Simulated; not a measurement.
# OsCl4: the cost of one run

Program: an electronic-structure code. Level of theory: DFT PBE, plane waves, PAW, scalar-relativistic, no spin polarisation. These are calculated values, not measurements.

## Step 1: The structure to begin with

The cell holds 5 atoms (Cl4Os): a = 5.783 Å, b = 5.783 Å, c = 3.581 Å, α = 90.00°, β = 90.00°, γ = 92.80°.

As a file:

```xyz
5
Lattice="3.9882 4.1879 0.0000 3.9882 -4.1879 0.0000 0.0000 0.0000 -3.5813" Properties=species:S:1:pos:R:3 pbc="T T T"
Cl    3.9882   -2.6015   -1.7907
Cl    3.9882    2.6015   -1.7907
Os    0.0000    0.0000    0.0000
Cl    2.2749    0.0000    0.0000
Cl    5.7016    0.0000    0.0000
```

## Step 2: Molecular dynamics

Input file input.yaml:

```yaml
crystal:
  lattice:
    - [3.988229, 4.187917, 0.0]
    - [3.988229, -4.187917, 0.0]
    - [0.0, 0.0, -3.581308]
  atoms:
    - { symbol: Cl, position: [0.1894, 0.8106, 0.5] }
    - { symbol: Cl, position: [0.8106, 0.1894, 0.5] }
    - { symbol: Os, position: [0.0, 0.0, 0.0] }
    - { symbol: Cl, position: [0.2852, 0.2852, 0.0] }
    - { symbol: Cl, position: [0.7148, 0.7148, 0.0] }
kpoints:
  mp_grid: { grid: [3, 3, 4] }
magnetization:
  spin_polarized: false
scf:
  occupations: { method: cold, width: 0.15 }
hamiltonian:
  pseudopotentials: { kind: paw }
  xc: pbe
basis:
  ecutwfc: 420
md:
  timestep: 3.0
  n_steps: 20
  ensemble: npt_langevin
  temperature: 900.0
  initial_velocities: maxwell_boltzmann
  seed: 409992
  pressure: 0.0
```

Command:

```bash
$ dft run input.yaml --threads 2 --pin off --max-ram 2560MiB --backend cpu --events-out ev --progress --plain --runs-dir out
```

What time and memory should one allow on 2 threads of an Arm CPU, shared host?

About 2.2 min, with a peak of 0.45 GiB.
